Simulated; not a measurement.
input.yaml

```yaml
crystal:
  lattice:
    - [9.0, 0.0, 0.0]
    - [0.0, 9.3, 0.0]
    - [0.0, 0.0, 3.9957405394]
  atoms:
    - { symbol: Ta, position: [0.5, 0.5, 0.0], spin: 1.5 }
    - { symbol: C, position: [0.5, 0.5, 0.5], spin: 0.5 }
basis:
  ecutwfc: 420
kpoints:
  mp_grid: { grid: [1, 1, 16] }
hamiltonian:
  xc: pbesol
scf:
  occupations: { method: gaussian, width: 0.05 }
output:
  forces: true
  stress: true
  eigenvalues: true
  populations: true
  write_density: true
  write_potential: true
  elf: true
  volumetric_format: npy
magnetization:
  spin_polarized: true
relax:
  adjacent_minimum: "off"
  f_tol: 0.01
  max_steps: 45
  cell: { fix: [a, b, alpha, beta, gamma], stress_tol: 0.03 }
```

Run as
```bash
dft run input.yaml --threads 2 --pin off --max-ram 5120MiB --backend cpu --events-out ev --progress --plain --runs-dir out
```

Theory: DFT PBEsol, scalar-relativistic, plane waves, PAW.

Abridged output:

```
Pseudopotentials: kind: paw
Pseudopotential: Ta, paw, valence charge 13, recommended cutoff 420 eV (normal)
Pseudopotential: C, paw, valence charge 4, recommended cutoff 420 eV (normal)
Functional definition: PBEsol
Crystal: 2 atoms, lattice volume = 334.443 Å³
Basis set: ecut = 420 eV, 6569 PW (Γ), exchange–correlation on 128×128×54 points (8 copies of the dense FFT grid, shifted against one another)
Bands: 14, of which v1, the nominal top of the filled ones, is band 9 counted from 1 (8 counted from 0)
Symmetry: 8 space group operations
Space group: Pmmm (ITA 47), of the structure as read, at distance tolerance 6.9e-5 Å
Magnetic group: BNS 47.249 (UNI 347), of the structure as read, at distance tolerance 6.9e-5 Å
k-points: 9 of 16
Initial density: superposition of atomic densities (neutral atoms: chi_scale 0, normalization atom)
Starting moments: Σ|m| = 2 μB on 2 of 2 sites
Initial wavefunctions: pseudopotential atomic-orbital guess
Functional: x = pbesol(κ = 0.804, μ = 0.12345679), c = pbesol(β = 0.046)
SCF iter   1: F=—  HF=-10041.281527 eV  |F-HF|=—  |Δ(HF+E_count)|=         —  Δρ=2.08e-2 (↑1.35e-2 ↓2.08e-2) dr2=6.63e0  dr2_m=1.38e-1  M=1.606 μB ∫|m|=1.655 μB  β_m=0.30  ethr=3.10e-3  ⟨swp⟩=5.3  Hψ=1436  notcnv=0
Mixer restart at iter 1: flushing history
spin=Collinear: LDOS preconditioning applied to the charge; magnetization (m = ρ↑ − ρ↓) channel mixes plain (no charge-response kernel on spin).
SCF iter   2: F=—  HF=-10042.894958 eV  |F-HF|=—  |Δ(HF+E_count)|=    1.61e0  Δρ=1.50e-2 (↑8.12e-3 ↓1.50e-2) dr2=3.35e0  dr2_m=9.80e-2  M=1.651 μB ∫|m|=1.747 μB  β_m=0.59  ethr=3.10e-3  ⟨swp⟩=2.1  Hψ=569  notcnv=0  defer=9
SCF iter   3: F=—  HF=-10044.902635 eV  |F-HF|=—  |Δ(HF+E_count)|=    2.01e0  Δρ=7.01e-3 (↑7.01e-3 ↓6.20e-3) dr2=5.16e-1  dr2_m=9.82e-3  M=1.625 μB ∫|m|=1.801 μB  β_m=0.64  ethr=3.10e-3  ⟨swp⟩=3.9  Hψ=716  notcnv=0  defer=9
SCF iter   4: F=—  HF=-10045.058490 eV  |F-HF|=—  |Δ(HF+E_count)|=   1.56e-1  Δρ=3.86e-3 (↑3.86e-3 ↓3.13e-3) dr2=2.16e-1  dr2_m=1.10e-2  M=1.625 μB ∫|m|=1.788 μB  β_m=0.68  ethr=3.03e-3  ⟨swp⟩=2.3  Hψ=548  notcnv=0  defer=9
SCF iter   5: F=—  HF=-10045.106519 eV  |F-HF|=—  |Δ(HF+E_count)|=         —  Δρ=2.33e-3 (↑2.33e-3 ↓1.22e-3) dr2=2.06e-2  dr2_m=5.15e-3  M=1.640 μB ∫|m|=1.813 μB  β_m=0.68  ethr=1.27e-3  ⟨swp⟩=2.0  Hψ=440  notcnv=0  defer=9
SCF iter   6: F=—  HF=-10045.116668 eV  |F-HF|=—  |Δ(HF+E_count)|=   1.01e-2  Δρ=9.53e-4 (↑9.53e-4 ↓5.05e-4) dr2=2.32e-3  dr2_m=1.00e-3  M=1.682 μB ∫|m|=1.840 μB  β_m=0.80  ethr=1.21e-4  ⟨swp⟩=2.6  Hψ=478  notcnv=0  defer=9
SCF iter   7: F=—  HF=-10045.119339 eV  |F-HF|=—  |Δ(HF+E_count)|=   2.67e-3  Δρ=3.95e-4 (↑3.95e-4 ↓1.37e-4) dr2=3.99e-4  dr2_m=9.03e-5  M=1.688 μB ∫|m|=1.849 μB  β_m=0.87  ethr=1.37e-5  ⟨swp⟩=2.2  Hψ=448  notcnv=0  defer=9
SCF iter   8: F=—  HF=-10045.119642 eV  |F-HF|=—  |Δ(HF+E_count)|=   3.04e-4  Δρ=1.48e-4 (↑1.48e-4 ↓5.19e-5) dr2=6.61e-5  dr2_m=1.37e-5  M=1.695 μB ∫|m|=1.854 μB  β_m=0.92  ethr=2.35e-6  ⟨swp⟩=2.4  Hψ=383  notcnv=0  defer=9
SCF iter   9: F=—  HF=-10045.119793 eV  |F-HF|=—  |Δ(HF+E_count)|=   1.51e-4  Δρ=3.87e-5 (↑3.87e-5 ↓1.75e-5) dr2=8.24e-6  dr2_m=7.95e-7  M=1.698 μB ∫|m|=1.855 μB  β_m=0.96  ethr=3.89e-7  ⟨swp⟩=2.3  Hψ=404  notcnv=0  defer=9
SCF iter  10: F=—  HF=-10045.119798 eV  |F-HF|=—  |Δ(HF+E_count)|=   4.77e-6  Δρ=1.41e-5 (↑1.41e-5 ↓5.54e-6) dr2=1.06e-6  dr2_m=1.24e-7  M=1.699 μB ∫|m|=1.856 μB  β_m=0.95  ethr=4.85e-8  ⟨swp⟩=2.5  Hψ=377  notcnv=0  defer=9
SCF iter  11: F=—  HF=-10045.119798 eV  |F-HF|=—  |Δ(HF+E_count)|=   5.25e-7  Δρ=3.47e-6 (↑3.47e-6 ↓1.76e-6) dr2=2.03e-8  dr2_m=1.30e-8  M=1.699 μB ∫|m|=1.856 μB  β_m=0.98  ethr=6.25e-9  ⟨swp⟩=2.0  Hψ=334  notcnv=0  defer=9
SCF iter  12: F=—  HF=-10045.119798 eV  |F-HF|=—  |Δ(HF+E_count)|=   1.23e-8  Δρ=9.42e-7 (↑9.42e-7 ↓4.39e-7) dr2=2.37e-9  dr2_m=9.68e-10  M=1.699 μB ∫|m|=1.856 μB  β_m=0.95  ethr=1.20e-10  ⟨swp⟩=2.2  Hψ=414  notcnv=0  defer=9
SCF iter  13: F=-10045.119798 eV  HF=-10045.119798 eV  |F-HF|=9.46e-11  |Δ(HF+E_count)|=  6.08e-10  Δρ=2.54e-7 (↑2.54e-7 ↓1.12e-7) dr2=3.26e-10  dr2_m=6.14e-11  M=1.699 μB ∫|m|=1.856 μB  ethr=1.39e-11  ⟨swp⟩=8.6  Hψ=1477  notcnv=0
SCF 1 converged in 13 iterations: F = -10045.119798 eV  dr2 = 3.26e-10
relax step   1: F+E_penalty+E_count = -10045.11979834 eV  Δ(F+E_penalty+E_count) = +0.000e0 eV  max|allowed force component| = 0.000e0 eV/Å  Δτ_max = 0.0000 Å  P = -0.756 GPa  Ω = 334.443 Å³  fix = [a, b, alpha, beta, gamma]  reactions: a -0.008, b -0.004 GPa (13 SCF iters, dr2 threshold 1.00e-7 eV, accepted)
Crystal: 2 atoms, lattice volume = 327.024 Å³
Basis set: ecut = 420 eV, 6429 PW (Γ), exchange–correlation on 128×128×54 points (8 copies of the dense FFT grid, shifted against one another)
Initial density: handed on by an earlier stage of this run
Starting moments: Σ|m| = 2 μB on 2 of 2 sites; this step starts from the density that it was given
Initial wavefunctions: those handed on with the density
SCF iter   1: F=—  HF=-10045.140166 eV  |F-HF|=—  |Δ(HF+E_count)|=         —  Δρ=1.95e-3 (↑1.95e-3 ↓1.95e-3) dr2=7.25e-2  dr2_m=1.46e-3  M=1.627 μB ∫|m|=1.789 μB  β_m=0.30  ethr=3.98e-4  ⟨swp⟩=1.1  Hψ=1633  notcnv=0
spin=Collinear: LDOS preconditioning applied to the charge; magnetization (m = ρ↑ − ρ↓) channel mixes plain (no charge-response kernel on spin).
SCF iter   2: F=—  HF=-10045.169953 eV  |F-HF|=—  |Δ(HF+E_count)|=   2.98e-2  Δρ=9.87e-4 (↑9.87e-4 ↓9.15e-4) dr2=1.47e-2  dr2_m=7.60e-4  M=1.626 μB ∫|m|=1.792 μB  β_m=0.41  ethr=3.98e-4  ⟨swp⟩=2.0  Hψ=412  notcnv=0
SCF iter   3: F=—  HF=-10045.182733 eV  |F-HF|=—  |Δ(HF+E_count)|=   1.28e-2  Δρ=4.57e-4 (↑4.57e-4 ↓2.95e-4) dr2=1.27e-3  dr2_m=1.47e-4  M=1.625 μB ∫|m|=1.795 μB  β_m=0.66  ethr=8.68e-5  ⟨swp⟩=2.1  Hψ=433  notcnv=0
SCF iter   4: F=—  HF=-10045.183422 eV  |F-HF|=—  |Δ(HF+E_count)|=   6.90e-4  Δρ=1.32e-4 (↑1.32e-4 ↓1.19e-4) dr2=1.79e-4  dr2_m=1.86e-6  M=1.625 μB ∫|m|=1.797 μB  β_m=0.75  ethr=7.47e-6  ⟨swp⟩=2.7  Hψ=451  notcnv=0
SCF iter   5: F=—  HF=-10045.183536 eV  |F-HF|=—  |Δ(HF+E_count)|=   1.14e-4  Δρ=3.81e-5 (↑2.07e-5 ↓3.81e-5) dr2=9.91e-6  dr2_m=7.96e-7  M=1.625 μB ∫|m|=1.798 μB  β_m=0.86  ethr=1.06e-6  ⟨swp⟩=2.1  Hψ=436  notcnv=0
SCF iter   6: F=—  HF=-10045.183547 eV  |F-HF|=—  |Δ(HF+E_count)|=   1.02e-5  Δρ=6.12e-6 (↑6.12e-6 ↓5.79e-6) dr2=2.11e-7  dr2_m=3.79e-8  M=1.625 μB ∫|m|=1.798 μB  β_m=0.87  ethr=5.83e-8  ⟨swp⟩=2.8  Hψ=480  notcnv=0
SCF iter   7: F=-10045.183547 eV  HF=-10045.183547 eV  |F-HF|=8.19e-11  |Δ(HF+E_count)|=   2.08e-7  Δρ=1.49e-6 (↑1.49e-6 ↓6.79e-7) dr2=2.10e-8  dr2_m=1.03e-9  M=1.625 μB ∫|m|=1.798 μB  ethr=1.18e-9  ⟨swp⟩=7.9  Hψ=1604  notcnv=0
the starting moments were not kept: 1 of 2 ended reversed and 1 kept their direction, counting a site from 0.1 of the cell's largest site moment. The largest reversed, site 1 (counted from 0, in the order of the report's site_moments_mub), started with +0.5 μB and closes at -5.9e-2 μB in its sphere.
SCF 2 converged in 7 iterations: F = -10045.183547 eV  dr2 = 2.10e-8
relax step   2: F+E_penalty+E_count = -10045.18354686 eV  Δ(F+E_penalty+E_count) = -6.375e-2 eV  max|allowed force component| = 0.000e0 eV/Å  Δτ_max = 0.0000 Å  P = -0.129 GPa  Ω = 327.024 Å³  energy of the carried Pulay correction = +7.498e-4 eV  fix = [a, b, alpha, beta, gamma]  reactions: a -0.007, b -0.003 GPa (7 SCF iters, dr2 threshold 2.00e-7 eV, accepted)
Crystal: 2 atoms, lattice volume = 325.543 Å³
Basis set: ecut = 420 eV, 6401 PW (Γ), exchange–correlation on 128×128×54 points (8 copies of the dense FFT grid, shifted against one another)
SCF iter   1: F=—  HF=-10045.183241 eV  |F-HF|=—  |Δ(HF+E_count)|=         —  Δρ=3.99e-4 (↑3.99e-4 ↓3.31e-4) dr2=2.49e-3  dr2_m=2.88e-5  M=1.625 μB ∫|m|=1.791 μB  β_m=0.65  ethr=1.28e-5  ⟨swp⟩=2.0  Hψ=1531  notcnv=0
spin=Collinear: LDOS preconditioning applied to the charge; magnetization (m = ρ↑ − ρ↓) channel mixes plain (no charge-response kernel on spin).
SCF iter   2: F=—  HF=-10045.185133 eV  |F-HF|=—  |Δ(HF+E_count)|=   1.89e-3  Δρ=1.69e-4 (↑1.39e-4 ↓1.69e-4) dr2=2.73e-4  dr2_m=6.62e-6  M=1.625 μB ∫|m|=1.791 μB  β_m=0.40  ethr=1.28e-5  ⟨swp⟩=2.0  Hψ=432  notcnv=0
SCF iter   3: F=—  HF=-10045.185136 eV  |F-HF|=—  |Δ(HF+E_count)|=   3.12e-6  Δρ=7.52e-5 (↑7.19e-5 ↓7.52e-5) dr2=4.46e-5  dr2_m=4.97e-6  M=1.625 μB ∫|m|=1.790 μB  β_m=0.59  ethr=1.61e-6  ⟨swp⟩=2.0  Hψ=351  notcnv=0
SCF iter   4: F=—  HF=-10045.185167 eV  |F-HF|=—  |Δ(HF+E_count)|=   3.08e-5  Δρ=2.67e-5 (↑2.40e-5 ↓2.67e-5) dr2=7.33e-6  dr2_m=2.05e-7  M=1.625 μB ∫|m|=1.790 μB  β_m=0.79  ethr=2.62e-7  ⟨swp⟩=2.2  Hψ=372  notcnv=0
SCF iter   5: F=—  HF=-10045.185173 eV  |F-HF|=—  |Δ(HF+E_count)|=   6.69e-6  Δρ=7.49e-6 (↑7.49e-6 ↓5.71e-6) dr2=3.01e-7  dr2_m=2.68e-8  M=1.625 μB ∫|m|=1.790 μB  β_m=0.76  ethr=4.31e-8  ⟨swp⟩=2.2  Hψ=479  notcnv=0
SCF iter   6: F=—  HF=-10045.185173 eV  |F-HF|=—  |Δ(HF+E_count)|=   2.04e-7  Δρ=1.61e-6 (↑1.48e-6 ↓1.61e-6) dr2=4.58e-8  dr2_m=8.14e-10  M=1.625 μB ∫|m|=1.790 μB  β_m=0.77  ethr=1.77e-9  ⟨swp⟩=2.4  Hψ=403  notcnv=0
SCF iter   7: F=-10045.185173 eV  HF=-10045.185173 eV  |F-HF|=7.24e-10  |Δ(HF+E_count)|=   2.33e-8  Δρ=3.03e-7 (↑2.46e-7 ↓3.03e-7) dr2=1.38e-9  dr2_m=6.05e-11  M=1.625 μB ∫|m|=1.790 μB  ethr=2.69e-10  ⟨swp⟩=7.3  Hψ=1515  notcnv=0
the starting moments were not kept: 1 of 2 ended reversed and 1 kept their direction, counting a site from 0.1 of the cell's largest site moment. The largest reversed, site 1 (counted from 0, in the order of the report's site_moments_mub), started with +0.5 μB and closes at -5.5e-2 μB in its sphere.
SCF 3 converged in 7 iterations: F = -10045.185173 eV  dr2 = 1.38e-9
relax step   3: F+E_penalty+E_count = -10045.18517347 eV  Δ(F+E_penalty+E_count) = -1.627e-3 eV  max|allowed force component| = 3.155e-30 eV/Å  Δτ_max = 0.0000 Å  P = +0.016 GPa  Ω = 325.543 Å³  energy of the carried Pulay correction = +9.019e-4 eV  fix = [a, b, alpha, beta, gamma]  reactions: a -0.007, b -0.003 GPa (7 SCF iters, dr2 threshold 2.00e-7 eV, accepted)
Crystal: 2 atoms, lattice volume = 325.744 Å³
Basis set: ecut = 420 eV, 6409 PW (Γ), exchange–correlation on 128×128×54 points (8 copies of the dense FFT grid, shifted against one another)
SCF iter   1: F=—  HF=-10045.185070 eV  |F-HF|=—  |Δ(HF+E_count)|=         —  Δρ=5.49e-5 (↑5.49e-5 ↓4.53e-5) dr2=4.70e-5  dr2_m=5.35e-7  M=1.625 μB ∫|m|=1.791 μB  β_m=0.65  ethr=2.42e-7  ⟨swp⟩=2.0  Hψ=1522  notcnv=0
spin=Collinear: LDOS preconditioning applied to the charge; magnetization (m = ρ↑ − ρ↓) channel mixes plain (no charge-response kernel on spin).
SCF iter   2: F=—  HF=-10045.185188 eV  |F-HF|=—  |Δ(HF+E_count)|=   1.18e-4  Δρ=2.34e-5 (↑1.92e-5 ↓2.34e-5) dr2=5.30e-6  dr2_m=1.32e-7  M=1.625 μB ∫|m|=1.791 μB  β_m=0.40  ethr=2.42e-7  ⟨swp⟩=2.1  Hψ=379  notcnv=0
SCF iter   3: F=—  HF=-10045.185188 eV  |F-HF|=—  |Δ(HF+E_count)|=   3.60e-8  Δρ=1.02e-5 (↑9.66e-6 ↓1.02e-5) dr2=7.92e-7  dr2_m=9.18e-8  M=1.625 μB ∫|m|=1.791 μB  β_m=0.59  ethr=3.12e-8  ⟨swp⟩=2.0  Hψ=325  notcnv=0
SCF iter   4: F=—  HF=-10045.185189 eV  |F-HF|=—  |Δ(HF+E_count)|=   7.59e-7  Δρ=3.54e-6 (↑3.43e-6 ↓3.54e-6) dr2=1.42e-7  dr2_m=4.03e-9  M=1.625 μB ∫|m|=1.791 μB  β_m=0.80  ethr=4.66e-9  ⟨swp⟩=1.9  Hψ=318  notcnv=0
SCF iter   5: F=—  HF=-10045.185189 eV  |F-HF|=—  |Δ(HF+E_count)|=   1.72e-7  Δρ=1.47e-6 (↑1.47e-6 ↓9.33e-7) dr2=1.38e-8  dr2_m=1.12e-9  M=1.625 μB ∫|m|=1.791 μB  β_m=0.69  ethr=8.36e-10  ⟨swp⟩=2.0  Hψ=396  notcnv=0
SCF iter   6: F=-10045.185189 eV  HF=-10045.185189 eV  |F-HF|=2.27e-10  |Δ(HF+E_count)|=   1.46e-9  Δρ=1.97e-7 (↑1.55e-7 ↓1.97e-7) dr2=5.86e-10  dr2_m=2.02e-11  M=1.625 μB ∫|m|=1.791 μB  ethr=5.16e-11  ⟨swp⟩=6.2  Hψ=1387  notcnv=0
the starting moments were not kept: 1 of 2 ended reversed and 1 kept their direction, counting a site from 0.1 of the cell's largest site moment. The largest reversed, site 1 (counted from 0, in the order of the report's site_moments_mub), started with +0.5 μB and closes at -5.6e-2 μB in its sphere.
SCF 4 converged in 6 iterations: F = -10045.185189 eV  dr2 = 5.86e-10
relax step   4: F+E_penalty+E_count = -10045.18518937 eV  Δ(F+E_penalty+E_count) = -1.589e-5 eV  max|allowed force component| = 0.000e0 eV/Å  Δτ_max = 0.0000 Å  P = -0.004 GPa  Ω = 325.744 Å³  energy of the carried Pulay correction = +8.811e-4 eV  fix = [a, b, alpha, beta, gamma]  reactions: a -0.007, b -0.003 GPa (6 SCF iters, dr2 threshold 8.77e-9 eV, accepted)
Initial wavefunctions: pseudopotential atomic-orbital guess (no wavefunctions were taken with the density)
SCF iter   1: F=—  HF=-10045.184394 eV  |F-HF|=—  |Δ(HF+E_count)|=         —  Δρ=1.40e-5 (↑1.33e-5 ↓1.40e-5) dr2=5.74e-7  dr2_m=5.26e-9  M=1.625 μB ∫|m|=1.791 μB  β_m=0.65  ethr=1.32e-7  ⟨swp⟩=4.1  Hψ=2161  notcnv=0
spin=Collinear: LDOS preconditioning applied to the charge; magnetization (m = ρ↑ − ρ↓) channel mixes plain (no charge-response kernel on spin).
SCF iter   2: F=—  HF=-10045.184484 eV  |F-HF|=—  |Δ(HF+E_count)|=   9.00e-5  Δρ=8.02e-6 (↑7.94e-6 ↓8.02e-6) dr2=9.07e-7  dr2_m=6.44e-10  M=1.625 μB ∫|m|=1.791 μB  β_m=0.30  ethr=3.37e-9  ⟨swp⟩=2.1  Hψ=332  notcnv=0
SCF iter   3: F=—  HF=-10045.184483 eV  |F-HF|=—  |Δ(HF+E_count)|=   1.16e-6  Δρ=9.41e-6 (↑8.90e-6 ↓9.41e-6) dr2=5.55e-7  dr2_m=1.54e-9  M=1.625 μB ∫|m|=1.791 μB  β_m=0.31  ethr=3.37e-9  ⟨swp⟩=1.7  Hψ=290  notcnv=0
SCF iter   4: F=—  HF=-10045.184484 eV  |F-HF|=—  |Δ(HF+E_count)|=   8.11e-7  Δρ=1.52e-6 (↑1.49e-6 ↓1.52e-6) dr2=9.91e-9  dr2_m=3.36e-10  M=1.625 μB ∫|m|=1.791 μB  β_m=0.38  ethr=3.26e-9  ⟨swp⟩=2.0  Hψ=322  notcnv=0
SCF iter   5: F=—  HF=-10045.184484 eV  |F-HF|=—  |Δ(HF+E_count)|=   2.39e-8  Δρ=9.32e-7 (↑9.32e-7 ↓8.55e-7) dr2=5.54e-9  dr2_m=2.25e-10  M=1.625 μB ∫|m|=1.791 μB  β_m=0.44  ethr=5.83e-11  ⟨swp⟩=2.4  Hψ=327  notcnv=0
SCF iter   6: F=—  HF=-10045.184484 eV  |F-HF|=—  |Δ(HF+E_count)|=   9.79e-9  Δρ=2.36e-7 (↑1.91e-7 ↓2.36e-7) dr2=3.08e-10  dr2_m=3.88e-11  M=1.625 μB ∫|m|=1.791 μB  β_m=0.49  ethr=3.26e-11  ⟨swp⟩=2.1  Hψ=327  notcnv=0
SCF iter   7: F=—  HF=-10045.184484 eV  |F-HF|=—  |Δ(HF+E_count)|=   4.39e-9  Δρ=7.08e-8 (↑7.08e-8 ↓5.11e-8) dr2=2.26e-11  dr2_m=3.10e-12  M=1.625 μB ∫|m|=1.791 μB  β_m=0.74  ethr=1.81e-12  ⟨swp⟩=2.3  Hψ=347  notcnv=0
SCF iter   8: F=-10045.184484 eV  HF=-10045.184484 eV  |F-HF|=7.28e-12  |Δ(HF+E_count)|=  4.00e-11  Δρ=1.54e-8 (↑1.54e-8 ↓1.38e-8) dr2=3.81e-12  dr2_m=6.11e-14  M=1.625 μB ∫|m|=1.791 μB  ethr=1.00e-12  ⟨swp⟩=4.4  Hψ=1033  notcnv=0
the starting moments were not kept: 1 of 2 ended reversed and 1 kept their direction, counting a site from 0.1 of the cell's largest site moment. The largest reversed, site 1 (counted from 0, in the order of the report's site_moments_mub), started with +0.5 μB and closes at -5.6e-2 μB in its sphere.
SCF 5 converged in 8 iterations: F = -10045.184484 eV  dr2 = 3.81e-12
WARN: The output density's exchange-correlation potential varies sharply where the density is thin. Do not read a vacuum level from v_tot or v_xc, or from such a field of the output density. On a cell that repeats whose density bears no net charge and no dipole along the vacuum's axis use v_es (v_loc + v_h of the components); under efield.dipole_correction with no amplitude use v_es + v_field, which holds any external_charges[].barrier, or the levels of the report's work_function block, which leave it out; under a non-zero efield.amplitude the vacuum is tilted and has no level; on a cell that repeats and bears such a dipole with no correction it is tilted too, and efield.dipole_correction wi ...
SCF converged after 8 iterations
Magnetization: 1.6250 μB (9.3125 up, 7.6875 down)
Absolute magnetization: 1.7913 μB (∫|ρ↑−ρ↓|, with the PAW one-centre terms)
Spin contamination: 0.0094 ħ² per cell (⟨S²⟩ above its minimum at these occupations)
Per-site moments (μB) at R_I (Å): [(0.37276118, 0.80268526), (-0.05577774, 0.80268526)]
Free energy (F): -10045.184484 eV
Harris-Foulkes:  -10045.184484 eV  (|F-HF|=7.28e-12)
Internal energy: -10045.179566 eV  (E = F + TS)
E sigma→0 (E₀):  -10045.182025 eV
Entropy (-TS):   -0.004917 eV (-2.459 meV/atom)
Fermi energy:    -3.033350 eV
--- Per-component energies (eV) ---
  E_band       = -425.506417
  E_kinetic    = 445.288734
  E_local      = -3126.348781  (includes V_loc(G=0)·N_el)
  E_nonlocal   = 46.031084
  E_hartree    = 1291.952250
  E_xc         = -258.045721
  E_vxc        = -254.236876  (∫ρ·V_xc dr)
  E_paw        = -8366.773156  (= ΣΔE_a)
  E_vpaw       = -120.145330  (= ΣTr[D̂ρ^β])
  E_aug_tail   = 0.000156  (compensation charges beyond the density's cutoff)
  E_ewald      = -77.518879
  E_core_change = 0.234747  (= ΣΔE_core)
  E_smearing   = -0.004917  (= −TS)
--- Forces (eV/Å), atoms counted from 1 ---
  atom   1  Ta     0.00000000     0.00000000     0.00000000
  atom   2  C      0.00000000     0.00000000     0.00000000
--- Stress (GPa, compression-positive) ---
       -0.008602       0.000000       0.000000
        0.000000      -0.005243       0.000000
        0.000000       0.000000      -0.007187
  P = ⅓ Tr σ = -0.0070 GPa (-0.070 kbar)
--- Band table (eV; the first three rows and the last of 18) ---
  k-point 0 ↑: bands = ["-71.5810", "-38.3896", "-38.3895", "-37.8241", "-12.8670", "-4.0375", "-3.2932", "-3.2912", "-3.1605", "-2.8430", "-2.1592", "-2.1590", "-1.3727", "1.0984"]
  k-point 1 ↑: bands = ["-71.5810", "-38.3894", "-38.3893", "-37.8251", "-12.8062", "-4.0306", "-3.5495", "-3.5482", "-3.1535", "-2.8358", "-1.8689", "-1.8677", "-1.6347", "1.1327"]
  k-point 2 ↑: bands = ["-71.5810", "-38.3889", "-38.3888", "-37.8278", "-12.6251", "-4.0174", "-4.0052", "-4.0043", "-3.1335", "-2.8150", "-2.3168", "-1.3175", "-1.3142", "1.2320"]
  k-point 8 ↓: bands = ["-71.2035", "-37.7523", "-37.7523", "-37.4784", "-10.1226", "-7.4675", "-5.3521", "-5.3517", "-2.0003", "-1.5765", "-1.2299", "2.3799", "2.4042", "2.8706"]
--- Relaxed structure (4 steps of the walk, 4 accepted, 1 SCFs on fresh bases) ---
  F+E_penalty+E_count = -10045.18448372 eV   max|allowed force component| = 9.466e-30 eV/Å   (the final SCF, on the basis selected at the relaxed cell)
  cell:  # Å, volume = 325.7443 Å³
    - [9.0, 0.0, 0.0]
    - [0.0, 9.3, 0.0]
    - [0.0, 0.0, 3.89180733]
  atoms:
    - { symbol: Ta, position: [0.5, 0.5, 0.0] }
    - { symbol: C, position: [0.5, 0.5, 0.5] }
--- Löwdin populations: 2 sites ---
  site symbol q [e]    m [muB]
     0     Ta     12.0424     1.6812
     1      C      4.8581    -0.0737
  spilling = 0.005849 (of n_electrons = 17.000000)
```

The relaxation met its thresholds.

The run took 25 s on 2 threads of Intel(R) Xeon(R) Platinum 8259CL CPU @ 2.50GHz (Skylake/Cascade Lake), on a shared host, peak memory 0.61 GiB.

Spin-orbit coupling is left out, which matters for the bands of heavy elements.